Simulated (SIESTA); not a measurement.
The system is AlGaN2.

```
CELL_PARAMETERS angstrom
3.14528 0.00000 0.00000
-1.57264 2.72389 0.00000
0.00000 0.00000 5.09689
ATOMIC_POSITIONS crystal
Ga 0.66667 0.33333 0.49717
Al 0.00000 0.00000 0.99926
N 0.00000 0.00000 0.62816
N 0.66667 0.33333 0.11180
```

The cell comes from a database or a generator and needn't be the stable form of this composition.

Base run:

| Property | Result |
| --- | --- |
| Program | SIESTA 5.4.2 |
| Functional | PBE |
| Potentials or basis | PseudoDojo 0.4 standard (PBE files) |
| Basis | DZP (energy shift 0.003 Ry; two zetas on semicore shells) |
| Grid cutoff | 800 Ry |
| Energy shift | 0.003 Ry |
| k mesh | 10 × 10 × 5 |
| Occupations | fermi-dirac, width 0.05 eV |
| Spin | no spin polarisation |

Its results: band gap on the k mesh 2.99 eV, direct; pressure 7.3 GPa; largest force 0.074 eV/Å.

The run is repeated on the same cell with these changes: functional from PBE to LDA; potentials or basis from PseudoDojo 0.4 standard (PBE files) to PseudoDojo 0.4 standard (LDA files). What comes out?

Band gap on the k mesh 3.04 eV, direct; pressure -3.2 GPa; largest force 0.083 eV/Å.

Caveats: the basis of atomic orbitals isn't converged, which shifts pressures, moduli and gaps.

Wall time of the runs with 4 atoms in the input: LDA band structure, 3 min on one thread of Arm Neoverse V2; PBE single point, 3.9 min on one thread of Arm Neoverse V1. Launch command of the longer: `siesta AlGaN2.fdf > AlGaN2.out 2>&1`. The times give a sense of scale, and aren't a controlled comparison. The hosts were shared with other jobs, which can slow a run.
